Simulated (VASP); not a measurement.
A run of VASP 6.6.1 is set up as follows.

File INCAR:

```
SYSTEM = SrTe
ALGO = Normal
EDIFF = 1E-7
ENCUT = 520
GGA = PE
ISIF = 2
ISMEAR = -1
LASPH = .True.
LCHARG = .False.
LREAL = .False.
LWAVE = .False.
NBANDS = 15
NELM = 80
PREC = Accurate
SIGMA = 0.05
```

Contents of KPOINTS:

```
k-points
0
Gamma
  7 7 7
  0 0 0
```

POSCAR

```
SrTe
1.0
    4.0879160000      0.0000000000      0.0000000000
    0.0000000000      4.0879160000      0.0000000000
    0.0000000000      0.0000000000      4.0879160000
Te Sr
1 1
Direct
    0.5036500000      0.4972950000      0.4973580000
    0.0015430000     -0.0157960000     -0.0035540000
```

Potentials or basis: VASP PAW PBE potentials, release 64 (Te, Sr_sv).

The run is started by

```console
$ cat potpaw_PBE.64/Te/POTCAR potpaw_PBE.64/Sr_sv/POTCAR > POTCAR
$ mpirun -np 1 vasp_std > vasp.out
```

Problem. Estimate the band gap on the k mesh.

Solution. 0.87 eV, direct.

Problem. Predict the pressure.

Solution. 0.1 GPa.

Problem. What does it give for the largest force?

Solution. 0.050 eV/Å.

Forces in eV/Å, atoms in the order of the input:
```
Te  -0.008 -0.050 -0.003
Sr   0.008  0.050  0.003
```

Caveat: spin-orbit coupling is left out, which moves the levels of the heavy elements; an odd mesh through Γ misses points on the zone boundary, where band edges often lie.

Cost: the PBE single point behind this (2 atoms in its input) took 2 min of wall time on one MPI rank of Intel Xeon Platinum 8488C (Sapphire Rapids). The host was shared with other jobs.
